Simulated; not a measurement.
# Calculated ¹⁷O NMR of the central transition for SiO₂

Cell: an entry of the Crystallography Open Database (COD; perhaps a calculated or model structure) whose atoms were relaxed with PBE, the cell held.

Space group I2_12_12_1 (No. 24); a = 4.1154, b = 4.4201, c = 15.5724 Å.

```
site  Wyckoff  site symmetry       x       y       z
 Si1       4c            ..2  0.0000  0.2500  0.3108
 Si3       4c            ..2  0.5000  0.7500  0.0627
  O5       8d              1  0.7397  0.5659  0.1282
  O9       4a            2..  0.8224  0.0000  0.2500
 O11       4b            .2.  0.7500  0.0563  0.5000
```

One atom of each set is listed; the run and its k-mesh use a cell of 12 atoms with edges of 8.35, 8.35, 8.35 Å.

All values are calculated (DFT, PBE, plane waves and PAW (field gradients read without the response of the frozen cores, which leaves them typically 4 to 6 % off), scalar-relativistic, 420 eV cutoff, Γ-centred 7×7×7 k-points, Fermi–Dirac smearing 0.02 eV), not measured.

¹⁷O has I = 5/2 and Q = -25.58 mb (Pyykkö 2018); at 28.2 T its Larmor frequency is ν₀ = 162.8 MHz. Only the quadrupole interaction is simulated: positions count from each site's isotropic chemical shift, and J coupling is left out, as are shift anisotropy and dipolar coupling, which fast spinning averages.

Task: Simulate the second-order pattern (fast magic-angle spinning, Gaussian broadening 0.09 kHz) of site O9 (2 Si at 1.63 Å, angle 127°).

Result: The calculation gives C_Q = -5.57 MHz and η = 0.54, so ν_Q = 0.836 MHz and the centre of gravity lies at -7.71 ppm (-1.26 kHz).

```tsv
offset (kHz)	height
-3.134	0
-2.994	4
-2.855	8
-2.715	9
-2.576	9
-2.436	16
-2.297	28
-2.157	30
-2.018	34
-1.878	39
-1.739	55
-1.599	100
-1.460	75
-1.320	69
-1.181	71
-1.041	86
-0.902	84
-0.763	62
-0.623	53
-0.484	47
-0.344	43
-0.205	39
-0.065	14
0.074	0
```

At O9 V_zz runs parallel to the line that joins its two neighbours (within 2°).

At this cell the principal stresses reach 5 GPa in size with PBE, which can matter for small gradients.

The relaxation (4 steps) took 2.1 min of wall time (2.1 min of CPU time) and 0.66 GiB at its peak, on 1 thread of Intel Xeon Platinum 8259CL CPU @ 2.50GHz (Skylake/Cascade Lake) (x86_64; 8 cores open to the job, memory cap 3.0 GiB, no GPU), a shared host with a load of 0.6 a core.
